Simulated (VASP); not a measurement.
# MgSn: single point with PBE+D4

Crystal: MgSn.

```
Mg Sn
1.0
     0.00000    2.96992    2.96992
     2.96992    0.00000    2.96992
     2.96992    2.96992    0.00000
Mg Sn
1 1
Cartesian
  0.0000 0.0000 0.0000
  2.9699 2.9699 2.9699
```

The cell comes from a database or a generator and needn't be the stable form of this composition.

```
Program                : VASP 6.6.1
Task                   : single point
Functional             : PBE
Dispersion             : D4
Potentials or basis    : VASP PAW PBE potentials, release 64 (Mg, Sn_d)
Cutoff                 : 520 eV
k mesh                 : 7 × 7 × 7
Occupations            : methfessel-paxton, width 0.01 eV
Spin                   : no spin polarisation
Dipole correction      : no
Further INCAR settings : ALGO = Normal; EDIFF = 1e-07; NBANDS = 15
```

| Quantity | Value |
| --- | --- |
| Pressure | -0.8 GPa |
| Band gap on the k mesh | none (metal or under the smearing width) |
| Dispersion energy per atom | -0.274 eV |

Levels at points of the mesh, in eV from the Fermi level:
```tsv
k point	band 6	band 7	band 8	band 9	band 10	band 11
(0.00, 0.00, 0.00)	-9.11	2.25	2.25	2.25	4.76	6.24
```

It took 8.8 s on 1 thread of Intel(R) Xeon(R) Platinum 8559C (Emerald Rapids), with other jobs on the host, peak memory 0.18 GiB.

Caveat: pairwise dispersion overbinds metals, which lowers pressure and volume.
